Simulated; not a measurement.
Runs of the program on SnS. The structure is cubic, space group F-43m (No. 216). The conventional cell has a = 6.530 Å, b = 6.530 Å, c = 6.530 Å, α = 90.00°, β = 90.00°, γ = 90.00°. Sn (site symmetry -43m) is surrounded by 4 S at 2.83 Å. Around S (site symmetry -43m) lie 4 Sn at 2.83 Å. Measurements of this composition are mostly on another form, of space group No. 62.

```csv
task,spin,cell,points for each segment of the path,target pressure (GPa),gap on the mesh (eV),pressure (GPa)
band structure,"SOC, no magnetisation",as given,14,-,0.38,-0.1
relaxation of cell and atoms,off,relaxed to 20 GPa,-,20,none,20.0
relaxation of cell and atoms,off,relaxed to 10 GPa,-,10,none,10.0
relaxation of cell and atoms,off,relaxed to 2 GPa,-,2,(a),2.0
relaxation of cell and atoms,off,relaxed to 30 GPa,-,30,none,30.0
```

Alike in all rows: level PBE; potentials or basis built-in PAW; k mesh 7 × 7 × 7; cutoff (eV) 420; smearing fermi-dirac 0.05 eV.

Problem. Fill in the values left out.

Solution. (a) 0.24.

Caveats: the plane-wave basis is chosen anew once the cell has moved, so the energies of steps on either side of that aren't comparable (some runs); the k mesh misses the band edges, so the gap on the mesh is wider than the one along the path (some runs); odd divisions of the mesh miss points on the zone boundary, where band edges often lie, so the gap on the mesh can be too wide (some runs); spin-orbit coupling is left out, which moves the levels of the heavy elements (some runs).

A k mesh can miss the band edges, and rows without SOC leave out spin-orbit coupling on Sn.

A gap of «none» marks a metal or a gap under the smearing width.

Wall-clock times with 2 atoms in the input: PBE cell relaxation (4 runs), 5.8 to 9.7 s each; PBE band structure with spin-orbit coupling, 19 s. They ran on 2 threads of Arm Neoverse V1. Launch command: `dft run input.yaml --threads 2 --pin off --max-ram 5632MiB --backend cpu --events-out ev --progress --plain --runs-dir out`. Each time covers all that its run computed. The hosts were shared, so the times are rough. The program was a development build.
